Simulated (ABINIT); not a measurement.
HfS2, 3 atoms in the cell. Symmetry: P-3m1, No. 164, trigonal system. The conventional cell has a = 3.640 Å, b = 3.640 Å, c = 6.056 Å, α = 90.00°, β = 90.00°, γ = 120.00°. Around Hf (site symmetry -3m) lie 6 S at 2.54 Å. S (site symmetry 3m) is surrounded by 3 Hf at 2.54 Å. The cell is a database's computed one.

| Item | Value |
| --- | --- |
| Program | ABINIT 10.8.3 (patched build) |
| Task | single point |
| Functional | BLYP |
| Potentials or basis | JTH PAW PBE v2.0 |
| Cutoff | 653 eV |
| k mesh | 8 × 8 × 5 |
| Occupations | fermi-dirac, width 0.05 eV |
| Spin | no spin polarisation |
| Fine-grid cutoff | 1251.72 eV |

Potentials or basis: JTH PAW PBE v2.0.

Launch:

```console
$ abinit run.abi > log 2>&1
```

Hardware: 1 thread of Arm Neoverse V2, with other jobs on the host.

Estimate the wall time of this run.

Run time: 56 s on 1 thread of Arm Neoverse V2, with other jobs on the host, peak memory 0.19 GiB. Counts: scf iterations 13, mpi ranks 1, k points 40, bands 16, plane waves 2660.
